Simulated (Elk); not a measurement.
**ZnS under changes of volume**

One of the cells (19.727 Å³/atom); the others are scaled copies at fixed shape and fractional positions:

```xyz
2
Lattice="0.0000 2.7020 2.7020 2.7020 0.0000 2.7020 2.7020 2.7020 0.0000" Properties=species:S:1:pos:R:3 pbc="T T T"
Zn    4.0530    4.0530    4.0530
S     0.0000    0.0000    0.0000
```

- Program: Elk 11.2.3 (patched build)
- Functional: PBEsol
- Potentials or basis: APW+lo converged
- rgkmax: 10
- k mesh: 9 × 9 × 9
- Occupations: fermi-dirac, width 0.05 eV
- Spin: no spin polarisation

| volume (Å³/atom) | energy over the lowest point (meV/atom) | gap on the mesh (eV) |
| --- | --- | --- |
| 18.543 | 6.01 | 2.24 |
| 18.938 | ? | ? |
| 19.332 | 0.00 | 2.06 |
| 19.727 | 3.02 | 1.97 |
| 20.121 | 9.48 | 1.89 |
| 20.516 | 19.04 | 1.81 |
| 20.910 | 31.37 | 1.73 |

Question: What does the run at 18.938 Å³/atom give?

Answer: Energy over the lowest point 0.83 meV/atom; gap on the mesh 2.15 eV.

Worked out: A Birch-Murnaghan fit of order 3 (a polynomial in V^(-2/3)) to the other rows has its minimum at 19.22 Å³/atom with B0 = V·E''(V) = 79 GPa and B' = 4.4. It gives 0.85 meV/atom at 18.938 Å³/atom, against the run's 0.83. A straight line through the other rows of the gap, of slope -4.24 eV per unit of ln V (its deformation potential), gives 2.15 eV, against the run's 2.15.

Energies are extrapolated to zero smearing.

Caveats: some core charge leaks from the spheres.

Time and hardware: 7 timed runs behind this (PBEsol equation of state; inputs of 2 atoms) took 1.8 to 3.1 min of wall time each (median 1.9 min), on 2 to 4 threads of Arm Neoverse V2. Launch command of the longest: `OMP_NUM_THREADS=2 elk`. The hosts were shared, so the times are rough.
